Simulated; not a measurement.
A run of the program is set up as follows.

input.yaml

```yaml
crystal:
  lattice: { a: 5.25, b: 5.25, c: 5.25, alpha: 90.0, beta: 90.0, gamma: 90.0 }
  space_group: 225
  setting: { hermann_mauguin: Fm-3m }
  reduce_to_primitive: true
  atoms:
    - { symbol: Zr, position: [0.0, 0.0, 0.0] }
    - { symbol: S, position: [0.5, 0.0, 0.0] }
kpoints:
  mp_grid: { grid: [9, 9, 9] }
scf:
  occupations: { method: fermi_dirac, width: 0.025 }
hamiltonian:
  xc: r2scan
  dispersion: d3bj
  pseudopotentials: { kind: all_electron, lapw: { basis_error: 0.001 } }
  hubbard:
    sites: [{ species: Zr, l: d, u_eff: 2 }]
    double_counting: fll
    projectors: ortho-atomic
output:
  forces: true
  stress: true
  eigenvalues: true
  dos: { projected: false, de: 0.1, e_range: [-20, 8] }
  hubbard: {}
```

Potentials or basis: all-electron LAPW, scalar-relativistic.

Command:

```console
$ dft run input.yaml --threads 1 --pin off --max-ram 2560MiB --backend cpu --events-out ev --progress --plain --runs-dir out
```

Problem. Predict the band gap on the k mesh.

Solution. None (metal or under the smearing width).

Problem. Estimate the pressure.

Solution. -1.9 GPa.

States per cell in windows of 0.5 eV (zero at the Fermi level; states under -8 eV left out):
| from (eV) | total |
| --- | --- |
| -8.0 | 0.53 |
| -7.5 | 0.82 |
| -7.0 | 0.38 |
| -6.5 | 1.80 |
| -6.0 | 1.35 |
| -5.5 | 0.73 |
| -5.0 | 0.21 |
| -4.5 | 0.04 |
| -4.0 | 0.00 |
| -3.5 | 0.01 |
| -3.0 | 0.09 |
| -2.5 | 0.16 |
| -2.0 | 0.24 |
| -1.5 | 0.36 |
| -1.0 | 0.46 |
| -0.5 | 0.60 |
| 0.0 | 0.56 |
| 0.5 | 0.84 |
| 1.0 | 1.37 |
| 1.5 | 1.29 |
| 2.0 | 1.50 |
| 2.5 | 0.59 |
| 3.0 | 0.84 |
| 3.5 | 0.81 |
| 4.0 | 0.45 |
| 4.5 | 0.25 |
| 5.0 | 0.62 |
| 5.5 | 0.74 |
| 6.0 | 0.18 |
| 6.5 | 0.06 |
| 7.0 | 0.01 |
| 7.5 | 0.00 |

Caveat: U without spin polarisation on a metal has little footing; pairwise dispersion overbinds metals, which lowers pressure and volume; the dispersion damping was fitted for another functional or another form of the correction.

Time and hardware: the run behind this (2 atoms in its input) took 13 s of wall time on one thread of Arm Neoverse V1, with a peak memory of 0.35 GiB. The host was shared, and the program was a development build.
